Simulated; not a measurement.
# HgTe — 201Hg nuclear quadrupole resonance

Cell: a computed structure from the Materials Project (it need not be an observed phase) whose atoms were relaxed with r2SCAN, the cell held.

Space group P3_121 (No. 152); a = 4.6554, c = 10.4232 Å, γ = 120.00°.

```
site  Wyckoff  site symmetry       x       y       z
  Hg       3a            .2.  0.3140  0.3140  0.0000
  Te       3b            .2.  0.4879  0.4879  0.5000
```

One atom of each set is listed.

Computed with an electronic-structure code: DFT, r2SCAN, plane waves and PAW, scalar-relativistic, 500 eV cutoff, Γ-centred 8×8×4 k-points, Fermi–Dirac smearing 0.01 eV.

201Hg: I = 3/2, Q = 387.0 mb (year-2017 value). Static lattice, zero field.

Question: Predict the zero-field 201Hg lines of each site.

Answer: For I = 3/2 there is one line, ν = (|C_Q|/2)(1 + η²/3)^½.

```csv
site,atoms,V_zz (10²¹ V/m²),C_Q (MHz),η,line frequencies (MHz)
Hg,3,-49.2,-460,0.07,230.3
```

At Hg V_zz points along the line of its two bonds (within 1°).

Spin–orbit coupling is left out, which by the program's warning shifts gradients at and beside heavy atoms such as Hg by some per cent, and by up to a factor of two.

The run behind this (6 atoms in its input) needed 3.4 min of wall time on one thread of Arm Neoverse V2, with a peak memory of 1.2 GiB. The command was `dft run input.yaml --threads 1 --pin off --max-ram 3072MiB --backend cpu --events-out ev --progress --plain --runs-dir out`. The host was shared, so the time is rough. The program was a development build.
